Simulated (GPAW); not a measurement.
Write an ASE script for GPAW 26.7.0 that does the following.

| Item | Value |
| --- | --- |
| Task | single point |
| Functional | PBE |
| Potentials or basis | GPAW PAW data sets (gpaw-data 1.2.1) |
| Cutoff | 800 eV |
| Basis | pw |
| k mesh | 8 × 8 × 6 |
| Occupations | gaussian, width 0.1 eV |
| Spin | no spin polarisation |
| Maxiter | 150 |

The system is ZrTiN2.

```
Zr Ti N
1.0
     3.15874    0.00000    0.00000
     0.00000    3.15874    0.00000
     0.00000    0.00000    4.45966
Zr Ti N
1 1 2
Direct
  0.00000 0.00000 0.00000
  0.50000 0.50000 0.50000
  0.50000 0.50000 0.00000
  0.00000 0.00000 0.50000
```

The cell comes from a database or a generator and needn't be the stable form of this composition.

One way to write it, as run:

run.py

```python
from ase import Atoms
from ase.dft.bandgap import bandgap
from ase.io import write
from ase.units import GPa
from gpaw import GPAW, PW

atoms = Atoms(['Zr', 'Ti', 'N', 'N'],
              cell=[[3.158743, 0.0, 0.0],
                    [0.0, 3.158743, 0.0],
                    [0.0, 0.0, 4.459663]],
              scaled_positions=[[0.0, 0.0, 0.0],
                                [0.5, 0.5, 0.5],
                                [0.5, 0.5, 0.0],
                                [0.0, 0.0, 0.5]],
              pbc=True)

calc = GPAW(mode=PW(800),
            xc='PBE',
            kpts={'size': (8, 8, 6), 'gamma': True},
            occupations={'name': 'methfessel-paxton', 'order': 0, 'width': 0.1},
            nbands=33,
            convergence={'density': 1e-05, 'energy': 1e-05},
            maxiter=150,
            txt='gpaw.txt')
atoms.calc = calc
energy = atoms.get_potential_energy()
forces = atoms.get_forces()
stress = atoms.get_stress()
calc.write('gs.gpw')
write('result.traj', atoms)
print(f'Energy: {energy:.6f} eV')
print('Forces (eV/A):')
print(forces.round(4))
print('Stress (GPa):', (stress / GPa).round(3))
print('Fermi level:', round(calc.get_fermi_level(), 4), 'eV')
print(f'Gap: {bandgap(calc)[0]:.4f} eV, direct: {bandgap(calc, direct=True)[0]:.4f} eV')
```

Potentials or basis: GPAW PAW data sets (gpaw-data 1.2.1), pw.

The run is started by

```sh
$ OMP_NUM_THREADS=1 python run.py
```

It gave:

| Property | Result |
| --- | --- |
| Pressure | -3.8 GPa |
| Band gap on the k mesh | none (metal or under the smearing width) |

It took 93 s on 1 thread of Arm Neoverse V2, on a shared host, peak memory 0.25 GiB.
